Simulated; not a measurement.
A run of the program is set up as follows.

Contents of input.yaml:

```yaml
crystal:
  lattice:
    - [3.3210629485, 0.0, 0.0]
    - [-1.6605314743, 2.876124881, 0.0]
    - [0.0, 0.0, 22.89380692]
  atoms:
    - { symbol: Mo, position: [0.3333333333, 0.6666666667, 0.85196345] }
    - { symbol: Mo, position: [0.6666666667, 0.3333333333, 0.14803655] }
    - { symbol: Se, position: [0.6666666667, 0.3333333333, 0.77976206] }
    - { symbol: Se, position: [0.3333333333, 0.6666666667, 0.07576083] }
    - { symbol: Se, position: [0.6666666667, 0.3333333333, 0.92423917] }
    - { symbol: Se, position: [0.3333333333, 0.6666666667, 0.22023794] }
hamiltonian:
  xc: lda
  pseudopotentials: { kind: paw }
kpoints:
  mp_grid: { grid: [9, 9, 2] }
scf:
  occupations: { method: fermi_dirac, width: 0.05 }
output:
  forces: true
  stress: true
  eigenvalues: true
  write_density: true
  write_potential: true
  elf: true
  volumetric_format: npy
relax:
  f_tol: 0.01
  max_steps: 40
  cell: { stress_tol: 0.05 }
```

Potentials or basis: built-in PAW.

Run with:

```bash
$ dft run input.yaml --threads 2 --pin off --max-ram 5632MiB --backend cpu --events-out ev --progress --plain --runs-dir out
```

(1) Predict the relaxed volume.

(2) Estimate the relaxed cell.

(3) Predict the space group after relaxing (to 0.05 Å).

(4) Estimate the band gap on the k mesh.

## Answers

(1) 34.58 Å³/atom.

(2) a = 3.247 Å, b = 3.247 Å, c = 22.729 Å, α = 90.00°, β = 90.00°, γ = 120.00°.

(3) P-3m1 (No. 164).

(4) 1.20 eV, indirect (least direct gap 1.58 eV).

Caveat: odd divisions of the mesh miss points on the zone boundary, where band edges often lie, so the gap on the mesh can be too wide; the plane-wave basis is chosen anew once the cell has moved, so the energies of steps on either side of that aren't comparable; the PAW data sets come from PBE, with cores solved anew for the run's functional, which leaves a small shift of forces and pressure.
